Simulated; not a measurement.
What is wrong with this input? (Nb₂C)

Intended: Nb₂C, PBE, plane waves and PAW. The input:

```yaml
crystal:
  lattice:
    - [3.1483736437, 0.0, 0.0]
    - [-1.5741868219, 2.7265715561, 0.0]
    - [0.0, 0.0, 4.9956079]
  atoms:
    - { symbol: Nb, position: [0.6666666667, 0.3333333333, 0.74864809] }
    - { symbol: Nb, position: [0.3333333333, 0.6666666667, 0.25135191] }
    - { symbol: C, position: [0.0, 0.0, 0.0] }
basis:
  ecutwfc: 420
kpoints:
  mp_grid: { grid: [15, 15, 8] }
hamiltonian:
  xc: pbe
scf:
  occupations: { method: fixed }
output:
  forces: true
  stress: true
  eigenvalues: true
```

The program printed (HF is the Harris–Foulkes energy, dr2 the density residual in eV):

```text
Pseudopotential: Nb, paw, valence charge 13, recommended cutoff 420 eV (normal)
Pseudopotential: C, paw, valence charge 4, recommended cutoff 420 eV (normal)
Crystal: 3 atoms, lattice volume = 42.884 Å³
Basis set: ecut = 420 eV, 833 PW (Γ), exchange–correlation on 48×48×72 points (8 copies of the dense FFT grid, shifted against one another)
Bands: 19, of which v1, the nominal top of the filled ones, is band 15 counted from 1 (14 counted from 0)
Symmetry: 12 space group operations
Space group: P-3m1 (ITA 164), of the structure as read, at distance tolerance 3.5e-5 Å
k-points: 192 of 1800
Initial density: superposition of atomic densities, corrected by the library's trained network
SCF iter   1: HF=-9357.004959 eV  Δρ=7.34e-3  dr2=2.32e-2
SCF iter   2: HF=-9356.998757 eV  Δρ=2.90e-3  dr2=2.31e-3
SCF iter   3: HF=-9356.998385 eV  Δρ=1.29e-3  dr2=3.85e-4
SCF iter   4: HF=-9356.998426 eV  Δρ=4.41e-4  dr2=1.49e-4
SCF iter   5: HF=-9356.998405 eV  Δρ=1.84e-4  dr2=1.42e-5
SCF iter   6: HF=-9356.998403 eV  Δρ=4.87e-5  dr2=6.35e-7
SCF iter   7: F=-9356.998403 eV  HF=-9356.998403 eV  Δρ=6.94e-6  dr2=1.23e-8
WARN: a fill by count may have filled part of one level: at k-index 3 the highest filled band, 16.529708 eV, and the lowest empty band, 16.529708 eV, stand 3.553e-15 eV apart, within the solve's uncertainty, 3.162e-4 eV. If they are one level, whatever splits it, however little, can move the result …
SCF 1 converged in 7 iterations: F = -9356.998403 eV  dr2 = 1.23e-8
SCF converged after 7 iterations
Free energy (F): -9356.998403 eV
E sigma→0 (E₀):  -9356.998403 eV
Fermi energy:    17.105895 eV
--- Forces (eV/Å), atoms counted from 1 ---
  atom   1  Nb     0.00000000     0.00000000     0.31806566
  atom   2  Nb     0.00000000    -0.00000000    -0.31806566
  atom   3  C      0.00000000     0.00000000     0.00000000
--- Stress (GPa, compression-positive) ---
       -2.988171      -0.000000      -0.000000
       -0.000000      -2.988171      -0.000000
       -0.000000      -0.000000      -1.309741
  P = ⅓ Tr σ = -2.4287 GPa (-24.287 kbar)
```

Task: The run converged, but its numbers aren't those of the intended crystal and state. Why?

Result: The fault is fixed occupations on a metal. Bands cross the Fermi level, so no fixed count of filled bands holds at every k-point. The cure is a smearing.

Mended input, as a difference:

```diff
 scf:
-  occupations: { method: fixed }
+  occupations: { method: gaussian, width: 0.1 }
```

With the mended input the run converges and gives a pressure of -2.58 GPa, a largest force of 0.302 eV/Å, no gap. The faulty run's energy lay 4.05 meV per atom higher. The faulty run also carried warnings: band overlap at count; metallic iterate.

Two timed runs behind this (PBE single point; inputs of 3 atoms) needed 2.9 s of wall time each, on 2 threads (processor not recorded). The program was a development build.
